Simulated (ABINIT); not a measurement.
## TiSi: single point with PBE

The system is TiSi.

```
Ti Si
1.0
     3.79895    0.00000    0.00000
     0.00000    1.80670    2.13948
     0.00000   -1.80670    2.13948
Ti Si
1 1
Direct
  0.00000 0.04484 0.04484
  0.50000 0.55666 0.55666
```

The cell comes from a database or a generator and needn't be the stable form of this composition.

```
Program             : ABINIT 10.8.3 (patched build)
Task                : single point
Functional          : PBE
Potentials or basis : JTH PAW PBE v2.0
Cutoff              : 408 eV
k mesh              : 7 × 10 × 10
Occupations         : fermi-dirac, width 0.05 eV
Spin                : no spin polarisation
Fine-grid cutoff    : 816.342 eV
```

```yaml
Pressure: 0.1 GPa
Largest_force: 0.044 eV/Å
Band_gap_on_the_k_mesh: none (metal or under the smearing width)
Valence_electrons_inside_the_program's_atomic_spheres: Ti 10.29; Si 1.53
```

Forces in eV/Å, atoms in the order of the input:
```
Ti   0.000  0.000  0.044
Si   0.000  0.000 -0.044
```

Stress tensor (GPa, compression positive):
```
 0.76  0.00  0.00
 0.00  0.43  0.00
 0.00  0.00 -0.89
```

Levels at points of the mesh, in eV from the Fermi level:
```tsv
k point	band 6	band 7	band 8	band 9	band 10	band 11
(0.00, 0.00, 0.00)	-2.33	-1.58	-1.04	1.67	2.39	2.87
(0.00, 0.50, 0.00)	-6.25	-2.78	-0.83	1.76	2.33	4.24
(0.00, 0.50, 0.50)	-3.78	-1.34	-1.22	-0.80	-0.21	2.96
```

Wall time 57 s on 1 thread of Arm Neoverse V2 (shared host), peak memory 0.11 GiB.
